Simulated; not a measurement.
YN:

```
CELL_PARAMETERS angstrom
0.00000 2.64799 2.64799
2.64799 0.00000 2.64799
2.64799 2.64799 0.00000
ATOMIC_POSITIONS crystal
Y 0.00000 0.00000 0.00000
N 0.25000 0.25000 0.25000
```

The cell comes from a database or a generator and needn't be the stable form of this composition.

Base run:

| Item | Value |
| --- | --- |
| Program | unnamed code |
| Functional | HSE06 form with a typed share of exact exchange |
| Potentials or basis | built-in PAW |
| Cutoff | 420 eV (not typed: the program's choice for these potentials) |
| k mesh | 5 × 5 × 5 |
| Occupations | fermi-dirac, width 0.05 eV |
| Spin | no spin polarisation |

Its results: band gap on the k mesh 2.63 eV, indirect (least direct gap 2.90 eV); pressure -1.8 GPa.

**Question.** After a change of settings the same cell gave: band gap on the k mesh 3.25 eV, indirect (least direct gap 3.57 eV); pressure -2.8 GPa. Which change was it?
A. share of exact exchange from 0.1 to 0.15
B. share of exact exchange from 0.1 to 0.2
C. share of exact exchange from 0.1 to 0.05
D. share of exact exchange from 0.1 to 0.25

**Answer.** D.

Caveats: odd divisions of the mesh miss points on the zone boundary, where band edges often lie, so the gap on the mesh can be too wide; the PAW data sets come from PBE, with cores solved anew for the run's functional, which leaves a small shift of forces and pressure; the thresholds are loose for stress.

Time and hardware: 8 timed runs behind this (inputs of 2 atoms) took 16 to 23 s of wall time each (median 16 s), on 2 threads of Intel Xeon at 2.7 GHz. Launch command: `dft run input.yaml --threads 2 --pin off --max-ram 5632MiB --backend cpu --events-out ev --progress --plain --runs-dir out`. The hosts were shared, and the program was a development build.
